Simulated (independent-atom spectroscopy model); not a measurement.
## Photoelectron survey of Ti₂Be₁₇

Material: Ti₂Be₁₇, density 2.474 g/cm³ (from a DFT-relaxed cell). Peak areas are calculated for a homogeneous solid (computed cross sections, dipole angular factors, TPP-2M paths, tabulated binding energies of the elements, no chemical shifts). The TPP-2M gap parameter is set to 0, which shortens the paths if the solid is an insulator. At this photon energy non-dipole terms are ignored and TPP-2M is extrapolated. Listed are full shells bound by more than 14 eV, with kinetic energy above 150 eV and area above 1 % of the strongest (a doublet is listed only if both partners pass the cuts on binding and kinetic energy, and then whole if its stronger partner passes 1 %); Auger lines and the 2s levels of N, O and F are left out, and shallow levels are bands in real solids.

Input settings:

```yaml
task: "xps"
elements: ["Ti", "Be"]
counts: [2, 17]
density: 2.474   # g/cm^3
photon_energy: 2984.3   # eV
source_analyser_angle: 54.7   # deg
valence_electrons: 42
tpp_gap_parameter: 0.0   # eV
```

Conditions: photon energy 2984.3 eV, 54.7° between source and analyser.

| binding energy (eV) | assignment | relative intensity |
| --- | --- | --- |
| 32.6 | Ti 3p | 16.1 |
| 58.7 | Ti 3s | 16.1 |
| 111.5 | Be 1s | 28.1 |
| 453.8 | Ti 2p3/2 | 82.2 |
| 460.2 | Ti 2p1/2 | 42.8 |
| 560.9 | Ti 2s | 100.0 |

**Question.** How do the shares of the listed intensity compare with the atomic fractions?

**Answer.** Ti: 90.2 % of the intensity, 10.5 % of the atoms; Be: 9.8 % of the intensity, 89.5 % of the atoms. Subshell cross sections and mean free paths differ from peak to peak.
